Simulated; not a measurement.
# Li2CaGeO4: a short molecular-dynamics run

A trajectory of Li2CaGeO4, a database structure with 8 atoms that was not relaxed first: 60 steps of 2 fs under a Langevin thermostat and barostat at 100 K and 10 GPa.

Program: an electronic-structure code. Level of theory: DFT PBE, plane waves, PAW, scalar-relativistic, no spin polarisation. These are calculated values, not measurements.

## 1. The structure to begin with

The cell holds 8 atoms (CaGeLi2O4): a = 4.938 Å, b = 4.938 Å, c = 4.938 Å, α = 116.83°, β = 116.83°, γ = 95.58°.

Coordinates:

```
CELL_PARAMETERS angstrom
-2.58644 2.58644 3.31795
2.58644 -2.58644 3.31795
2.58644 2.58644 -3.31795
ATOMIC_POSITIONS crystal
O 0.34800 0.34800 0.39800
O 0.65200 0.05000 0.00000
O 0.95000 0.95000 0.60200
O 0.05000 0.65200 0.00000
Ca 0.50000 0.50000 0.00000
Ge 0.00000 0.00000 0.00000
Li 0.75000 0.25000 0.50000
Li 0.25000 0.75000 0.50000
```

## 2. The run

input.yaml

```yaml
crystal:
  lattice:
    - [-2.586444, 2.586444, 3.317954]
    - [2.586444, -2.586444, 3.317954]
    - [2.586444, 2.586444, -3.317954]
  atoms:
    - { symbol: O, position: [0.348, 0.348, 0.398] }
    - { symbol: O, position: [0.652, 0.05, 0.0] }
    - { symbol: O, position: [0.95, 0.95, 0.602] }
    - { symbol: O, position: [0.05, 0.652, 0.0] }
    - { symbol: Ca, position: [0.5, 0.5, 0.0] }
    - { symbol: Ge, position: [0.0, 0.0, 0.0] }
    - { symbol: Li, position: [0.75, 0.25, 0.5] }
    - { symbol: Li, position: [0.25, 0.75, 0.5] }
kpoints:
  mp_grid: { grid: [4, 4, 4] }
magnetization:
  spin_polarized: false
scf:
  occupations: { method: fermi_dirac, width: 0.1 }
hamiltonian:
  pseudopotentials: { kind: paw }
  xc: pbe
basis:
  ecutwfc: 420
md:
  timestep: 2.0
  n_steps: 60
  ensemble: npt_langevin
  temperature: 100.0
  initial_velocities: maxwell_boltzmann
  seed: 654209
  pressure: 10.0
```

Launch:

```sh
$ dft run input.yaml --threads 2 --pin off --max-ram 2560MiB --backend cpu --events-out ev --progress --plain --runs-dir out
```

The program printed:

```text
Warning: md: disabling space-group detection — thermal motion breaks the input geometry's symmetry, so no spatial operation reduces the k-mesh or symmetrises the density; time reversal is kept, so that k and −k are solved as one point where they differ and the mesh holds both, and exact exchange and, on two spinor components, a DFT+U term hold to it where the run has them: on two components no moment then forms, and a state that bears one, which a typed moment (crystal.atoms[].spin; refused beside efield: under a hybrid functional) reaches, can lie lower, under hf by electronvolts; crystal.symmetry.detect: false (a key that needs symmetry detection or time reversal refuses this as the deck is read) with time_reversal: false beside it drops time reversal too
Warning: RAYON_NUM_THREADS=2 ignored (pool sized by the plan → 2); use --threads N
Engine: dft, aarch64-unknown-linux-gnu
Pseudopotentials: kind: paw
Pseudopotential: O, paw, valence charge 6, recommended cutoff 420 eV (normal), O.paw
Pseudopotential: Ca, paw, valence charge 10, recommended cutoff 420 eV (normal), Ca.paw
Pseudopotential: Ge, paw, valence charge 14, recommended cutoff 420 eV (normal), Ge.paw
Pseudopotential: Li, paw, valence charge 3, recommended cutoff 420 eV (normal), Li.paw
Functional definition: PBE
  parameter kappa = 0.804
  parameter beta = 0.06672455060314922
  exchange = pbe_x(kappa = kappa, mu = beta*pi^2/3)
  correlation = pbe_c(beta = beta)
Crystal: 8 atoms, lattice volume = 88.784 Å³
Basis set: ecut = 420 eV (smoothed over ±3.0 %; plane waves to 437.0 eV, density to 1747.9 eV), 1835 PW (Γ), exchange–correlation on 72×72×72 points (8 copies of the dense FFT grid, shifted against one another)
Bands: 35, of which v1, the nominal top of the filled ones, is band 27 counted from 1 (26 counted from 0)
Symmetry: 1 space group operations
k-points: 36 of 64 (time reversal used)
Non-local potential: O, projectors of the file, l = 0: 2, l = 1: 2, l = 2: 1
Non-local potential: Ca, projectors of the file, l = 0: 3, l = 1: 2, l = 2: 2
Non-local potential: Ge, projectors of the file, l = 0: 2, l = 1: 2, l = 2: 3, l = 3: 1
Non-local potential: Li, projectors of the file, l = 0: 3, l = 1: 2, l = 2: 1
PAW form: soft (Blöchl's): semilocal exchange-correlation on the pseudo side does not see the compensation charge
PAW one-centre angular grid: O, 110 points (default); XC on 64 Gauss nodes
PAW one-centre angular grid: Ca, 110 points (default); XC on 64 Gauss nodes
PAW one-centre angular grid: Ge, 590 points (default); XC on 64 Gauss nodes
PAW one-centre angular grid: Li, 110 points (default); XC on 64 Gauss nodes
Initial density: superposition of atomic densities (neutral atoms: chi_scale 0, normalization atom), corrected by the library's trained network
Initial wavefunctions: pseudopotential atomic-orbital guess
Functional: x = pbe(κ = 0.804, μ = 0.2195149727645171), c = pbe(β = 0.06672455060314922)
SCF iter   1: F=—  HF=-8799.026137 eV  |F-HF|=—  |Δ(HF+E_count)|=         —  Δρ=8.52e-4  dr2=1.47e-4  ethr=1.77e-3  ⟨swp⟩=8.1  Hψ=6616  notcnv=0  defer=1
preconditioner: auto → Resta (q_TF=auto, 2.511 Å⁻¹)  ε∞=3.2  [insulator: Δε(μ)=4.318 eV  Ē_g=18.390 eV  σ=0.100 eV  W_gap=1.00  n_scr=18 (ndim 8)  ℏωp=27.3 eV  f_vac=0.017  D(μ)=0.00/eV (n_scr^D=0)  ε∞_Penn≈3.2]
SCF iter   2: F=—  HF=-8799.026930 eV  |F-HF|=—  |Δ(HF+E_count)|=   7.93e-4  Δρ=4.89e-4  dr2=4.96e-5  ethr=2.72e-7  ⟨swp⟩=2.2  Hψ=2527  notcnv=0  defer=1
SCF iter   3: F=—  HF=-8799.027298 eV  |F-HF|=—  |Δ(HF+E_count)|=   3.68e-4  Δρ=1.06e-4  dr2=6.67e-6  ethr=9.18e-8  ⟨swp⟩=2.0  Hψ=1857  notcnv=0  defer=1
SCF iter   4: F=—  HF=-8799.027298 eV  |F-HF|=—  |Δ(HF+E_count)|=   2.60e-7  Δρ=4.47e-5  dr2=8.81e-7  ethr=1.24e-8  ⟨swp⟩=2.1  Hψ=1698  notcnv=0  defer=1
SCF iter   5: F=—  HF=-8799.027298 eV  |F-HF|=—  |Δ(HF+E_count)|=   2.46e-7  Δρ=2.36e-5  dr2=2.48e-7  ethr=1.63e-9  ⟨swp⟩=2.1  Hψ=1606  notcnv=0  defer=1
SCF iter   6: F=—  HF=-8799.027299 eV  |F-HF|=—  |Δ(HF+E_count)|=   2.24e-7  Δρ=7.63e-6  dr2=3.74e-8  ethr=4.60e-10  ⟨swp⟩=2.0  Hψ=2013  notcnv=0  defer=1
SCF iter   7: F=-8799.027299 eV  HF=-8799.027299 eV  |F-HF|=4.62e-10  |Δ(HF+E_count)|=   1.21e-8  Δρ=2.60e-6  dr2=3.21e-9  ethr=1.48e-11  ⟨swp⟩=4.0  Hψ=4134  notcnv=0
SCF 1 converged in 7 iterations: F = -8799.027299 eV  dr2 = 3.21e-9
md step     0: t =     0.00 fs  T =    87.5 K  F+E_penalty+E_count = -8799.02729860 eV  E_kin = 0.090482 eV  conserved = -8793.43399134 eV  P_inst = 2.8724 GPa  V = 88.7844 Å³  selection 1  (7 SCF iters)
Crystal: 8 atoms, lattice volume = 88.752 Å³
Basis set: ecut = 420 eV (smoothed over ±3.0 %; plane waves to 437.0 eV, density to 1747.9 eV), 1819 PW (Γ), exchange–correlation on 72×72×72 points (8 copies of the dense FFT grid, shifted against one another)
Initial density: handed on by an earlier stage of this run
Initial wavefunctions: those handed on with the density
iter 1 solved again at ethr=2.74e-6 eV; its pass at ethr=3.10e-3 eV (dr2=1.48e-3 eV) is discarded
SCF iter   1: F=—  HF=-8799.025509 eV  |F-HF|=—  |Δ(HF+E_count)|=         —  Δρ=1.41e-3  dr2=1.48e-3  ethr=2.74e-6  ⟨swp⟩=2.0  Hψ=6370  notcnv=0
preconditioner: auto → Resta (q_TF=auto, 2.511 Å⁻¹)  ε∞=3.2  [insulator: Δε(μ)=4.313 eV  Ē_g=18.389 eV  σ=0.100 eV  W_gap=1.00  n_scr=18 (ndim 8)  ℏωp=27.3 eV  f_vac=0.017  D(μ)=0.00/eV (n_scr^D=0)  ε∞_Penn≈3.2]
SCF iter   2: F=—  HF=-8799.025268 eV  |F-HF|=—  |Δ(HF+E_count)|=   2.42e-4  Δρ=6.97e-4  dr2=3.78e-4  ethr=2.74e-6  ⟨swp⟩=2.1  Hψ=1558  notcnv=0
SCF iter   3: F=—  HF=-8799.025219 eV  |F-HF|=—  |Δ(HF+E_count)|=   4.82e-5  Δρ=3.85e-4  dr2=1.22e-4  ethr=6.99e-7  ⟨swp⟩=2.0  Hψ=1692  notcnv=0
SCF iter   4: F=—  HF=-8799.025194 eV  |F-HF|=—  |Δ(HF+E_count)|=   2.56e-5  Δρ=6.32e-5  dr2=3.18e-6  ethr=2.26e-7  ⟨swp⟩=2.0  Hψ=1692  notcnv=0
SCF iter   5: F=—  HF=-8799.025196 eV  |F-HF|=—  |Δ(HF+E_count)|=   2.33e-6  Δρ=1.60e-5  dr2=1.75e-7  ethr=5.90e-9  ⟨swp⟩=2.1  Hψ=1937  notcnv=0
SCF iter   6: F=—  HF=-8799.025196 eV  |F-HF|=—  |Δ(HF+E_count)|=   1.60e-7  Δρ=8.00e-6  dr2=4.34e-8  ethr=3.23e-10  ⟨swp⟩=2.0  Hψ=2065  notcnv=0
SCF iter   7: F=—  HF=-8799.025196 eV  |F-HF|=—  |Δ(HF+E_count)|=   9.43e-9  Δρ=3.46e-6  dr2=9.12e-9  ethr=8.03e-11  ⟨swp⟩=2.1  Hψ=1802  notcnv=0
SCF iter   8: F=-8799.025196 eV  HF=-8799.025196 eV  |F-HF|=4.64e-10  |Δ(HF+E_count)|=   2.49e-9  Δρ=9.71e-7  dr2=7.48e-10  ethr=1.48e-11  ⟨swp⟩=4.0  Hψ=3799  notcnv=0
SCF 2 converged in 8 iterations: F = -8799.025196 eV  dr2 = 7.48e-10
md step     1: t =     2.00 fs  T =    87.6 K  F+E_penalty+E_count = -8799.02519634 eV  E_kin = 0.090551 eV  conserved = -8793.43394541 eV  P_inst = 2.8706 GPa  V = 88.7523 Å³  selection 1  (8 SCF iters)
Crystal: 8 atoms, lattice volume = 88.663 Å³
iter 1 solved again at ethr=2.66e-6 eV; its pass at ethr=3.10e-3 eV (dr2=1.44e-3 eV) is discarded
SCF iter   1: F=—  HF=-8799.021341 eV  |F-HF|=—  |Δ(HF+E_count)|=         —  Δρ=1.39e-3  dr2=1.43e-3  ethr=2.66e-6  ⟨swp⟩=2.0  Hψ=6610  notcnv=0
preconditioner: auto → Resta (q_TF=auto, 2.512 Å⁻¹)  ε∞=3.2  [insulator: Δε(μ)=4.302 eV  Ē_g=18.387 eV  σ=0.100 eV  W_gap=1.00  n_scr=18 (ndim 8)  ℏωp=27.3 eV  f_vac=0.017  D(μ)=0.00/eV (n_scr^D=0)  ε∞_Penn≈3.2]
SCF iter   2: F=—  HF=-8799.021108 eV  |F-HF|=—  |Δ(HF+E_count)|=   2.33e-4  Δρ=6.98e-4  dr2=3.77e-4  ethr=2.65e-6  ⟨swp⟩=2.2  Hψ=1576  notcnv=0
SCF iter   3: F=—  HF=-8799.021061 eV  |F-HF|=—  |Δ(HF+E_count)|=   4.74e-5  Δρ=3.96e-4  dr2=1.27e-4  ethr=6.98e-7  ⟨swp⟩=2.0  Hψ=1692  notcnv=0
SCF iter   4: F=—  HF=-8799.021034 eV  |F-HF|=—  |Δ(HF+E_count)|=   2.70e-5  Δρ=6.44e-5  dr2=3.32e-6  ethr=2.35e-7  ⟨swp⟩=2.0  Hψ=1692  notcnv=0
SCF iter   5: F=—  HF=-8799.021040 eV  |F-HF|=—  |Δ(HF+E_count)|=   5.82e-6  Δρ=2.77e-5  dr2=5.15e-7  ethr=6.15e-9  ⟨swp⟩=2.0  Hψ=1689  notcnv=0
SCF iter   6: F=—  HF=-8799.021040 eV  |F-HF|=—  |Δ(HF+E_count)|=   1.13e-7  Δρ=1.04e-5  dr2=7.07e-8  ethr=9.53e-10  ⟨swp⟩=2.0  Hψ=1792  notcnv=0
SCF iter   7: F=-8799.021040 eV  HF=-8799.021040 eV  |F-HF|=7.28e-9  |Δ(HF+E_count)|=   4.72e-8  Δρ=2.49e-6  dr2=5.59e-9  ethr=1.48e-11  ⟨swp⟩=3.0  Hψ=4608  notcnv=0
SCF 3 converged in 7 iterations: F = -8799.021040 eV  dr2 = 5.59e-9
md step     2: t =     4.00 fs  T =    89.8 K  F+E_penalty+E_count = -8799.02103979 eV  E_kin = 0.092876 eV  conserved = -8793.43395167 eV  P_inst = 2.8435 GPa  V = 88.6634 Å³  selection 1  (7 SCF iters)
[... from here on, the SCF cycles and remarks between the steps are left out ...]
md step     3: t =     6.00 fs  T =    85.5 K  F+E_penalty+E_count = -8799.01398399 eV  E_kin = 0.088366 eV  conserved = -8793.43398856 eV  P_inst = 2.8034 GPa  V = 88.5224 Å³  selection 1  (7 SCF iters)
md step     4: t =     8.00 fs  T =    81.5 K  F+E_penalty+E_count = -8799.00327804 eV  E_kin = 0.084287 eV  conserved = -8793.43397717 eV  P_inst = 2.8162 GPa  V = 88.3040 Å³  selection 1  (7 SCF iters)
md step     5: t =    10.00 fs  T =    74.2 K  F+E_penalty+E_count = -8798.99058147 eV  E_kin = 0.076721 eV  conserved = -8793.43391427 eV  P_inst = 2.8606 GPa  V = 88.0196 Å³  selection 1  (6 SCF iters)
md step     6: t =    12.00 fs  T =    76.6 K  F+E_penalty+E_count = -8798.97778121 eV  E_kin = 0.079184 eV  conserved = -8793.43403374 eV  P_inst = 2.8831 GPa  V = 87.6996 Å³  selection 1  (6 SCF iters)
md step     7: t =    14.00 fs  T =    71.1 K  F+E_penalty+E_count = -8798.96444410 eV  E_kin = 0.073560 eV  conserved = -8793.43397546 eV  P_inst = 2.9165 GPa  V = 87.3283 Å³  selection 1  (5 SCF iters)
md step     8: t =    16.00 fs  T =    70.8 K  F+E_penalty+E_count = -8798.95083151 eV  E_kin = 0.073258 eV  conserved = -8793.43402188 eV  P_inst = 3.0529 GPa  V = 86.8910 Å³  selection 1  (6 SCF iters)
md step     9: t =    18.00 fs  T =    75.8 K  F+E_penalty+E_count = -8798.93582247 eV  E_kin = 0.078402 eV  conserved = -8793.43400610 eV  P_inst = 3.2709 GPa  V = 86.4218 Å³  selection 1  (5 SCF iters)
md step    10: t =    20.00 fs  T =    63.0 K  F+E_penalty+E_count = -8798.91955862 eV  E_kin = 0.065171 eV  conserved = -8793.43392685 eV  P_inst = 3.5799 GPa  V = 85.9266 Å³  selection 1  (7 SCF iters)
md step    11: t =    22.00 fs  T =    67.0 K  F+E_penalty+E_count = -8798.90238994 eV  E_kin = 0.069299 eV  conserved = -8793.43397747 eV  P_inst = 4.0483 GPa  V = 85.3819 Å³  selection 1  (5 SCF iters)
md step    12: t =    24.00 fs  T =    54.5 K  F+E_penalty+E_count = -8798.88519067 eV  E_kin = 0.056364 eV  conserved = -8793.43396931 eV  P_inst = 4.6775 GPa  V = 84.7812 Å³  selection 1  (6 SCF iters)
md step    13: t =    26.00 fs  T =    62.5 K  F+E_penalty+E_count = -8798.86914926 eV  E_kin = 0.064663 eV  conserved = -8793.43411382 eV  P_inst = 5.5135 GPa  V = 84.1452 Å³  selection 1  (6 SCF iters)
md step    14: t =    28.00 fs  T =    76.0 K  F+E_penalty+E_count = -8798.85214442 eV  E_kin = 0.078629 eV  conserved = -8793.43433187 eV  P_inst = 6.4838 GPa  V = 83.4953 Å³  selection 1  (5 SCF iters)
```

(Continued in part 2 of 2.)

Cost: the run behind this (8 atoms in its input) took 7.9 min on 2 threads (processor not recorded). The program was a development build.
